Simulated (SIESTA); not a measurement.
Crystal: AgI.

```
I Ag
1.0
     0.00000    3.08450    3.08450
     3.08450    0.00000    3.08450
     3.08450    3.08450    0.00000
I Ag
1 1
Direct
  0.50000 0.50000 0.50000
  0.00000 0.00000 0.00000
```

Measurements of this composition are mostly on another form, of space group No. 229.

```yaml
Program: SIESTA 5.4.2
Task: single point
Functional: PBE
Potentials_or_basis: PseudoDojo 0.4 standard (PBE files)
Basis: DZP (energy shift 0.002 Ry)
Grid_cutoff: 800 Ry
Energy_shift: 0.002 Ry
k_mesh: 8 × 8 × 8
Occupations: fermi-dirac, width 0.05 eV
Spin: no spin polarisation
```

On this cell: pressure 0.4 GPa; largest force zero by symmetry; band gap on the k mesh 0.88 eV, indirect (least direct gap 2.60 eV).

The same run follows on a disturbed copy (atoms moved at random, drawn with an rms of 0.05 Å):

```
CELL_PARAMETERS angstrom
0.00000 3.08450 3.08450
3.08450 0.00000 3.08450
3.08450 3.08450 0.00000
ATOMIC_POSITIONS crystal
I 0.49025 0.50137 0.50431
Ag 0.01585 0.99614 0.99429
```

Task: What does the disturbed cell give?

Result: The energy moves by +1.6 meV/atom; pressure 0.5 GPa; largest force 0.070 eV/Å; band gap on the k mesh 0.89 eV, indirect (least direct gap 2.58 eV).

Forces on the atoms (eV/Å):
```
I   -0.036  0.036  0.049
Ag   0.036 -0.037 -0.048
```

Caveats: semicore shells carry a single zeta, which can move pressures by several GPa and volumes by a few percent; spin-orbit coupling is left out, which moves the levels of the heavy elements; the basis of atomic orbitals isn't converged, which shifts pressures, moduli and gaps.

A k mesh can miss the band edges.

Of two timed runs behind this (PBE single point; inputs of 2 atoms), the shorter needed 30 s of wall time and the longer 31 s, on one thread of Arm Neoverse V1. Launch command of the longer: `siesta < AgI.fdf > AgI.out 2>&1`. The hosts were shared, so the times are rough.
